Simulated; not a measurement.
**Ge: the effect of functional**

Ge:

```
Ge
1.0
     3.91598    0.00000    0.00000
    -1.95799    3.39134    0.00000
     0.00000    0.00000    6.46466
Ge
4
Direct
  0.33333 0.66667 0.93710
  0.66667 0.33333 0.43710
  0.33333 0.66667 0.56290
  0.66667 0.33333 0.06290
```

This isn't the form of Ge at room conditions, which is diamond.

The cell isn't the ideal one: volume scaled by 0.94.

Alike in all runs:

- Program: an electronic-structure code
- Task: single point
- Potentials or basis: all-electron LAPW, scalar-relativistic
- Basis error allowed: 0.002 eV/atom
- k mesh: 8 × 8 × 4
- Occupations: fermi-dirac, width 0.05 eV
- Spin: no spin polarisation

```tsv
functional	cutoff	gap on the mesh (eV)	pressure (GPa)	largest force (eV/Å)
LDA	307 eV (chosen from the basis error)	?	?	?
PBEsol	307 eV (chosen from the basis error)	none	4.8	0.02
r2SCAN	306 eV (chosen from the basis error)	0.25	5.1	0.03
```

Question: What does the run with functional LDA give?

Answer: gap on the mesh none; pressure 2.5 GPa; largest force 0.02 eV/Å.

A k mesh can miss the band edges.

A gap of «none» marks a metal or a gap under the smearing width.

Wall times with 4 atoms in the input: r2SCAN single point, 18 s on 2 threads of Arm Neoverse V2; PBEsol single point, 19 s on 2 threads of Arm Neoverse V1; LDA single point, 19 s on 2 threads of Arm Neoverse V2. This isn't a like-for-like benchmark. The hosts were shared, so the times are rough. The program was a development build.
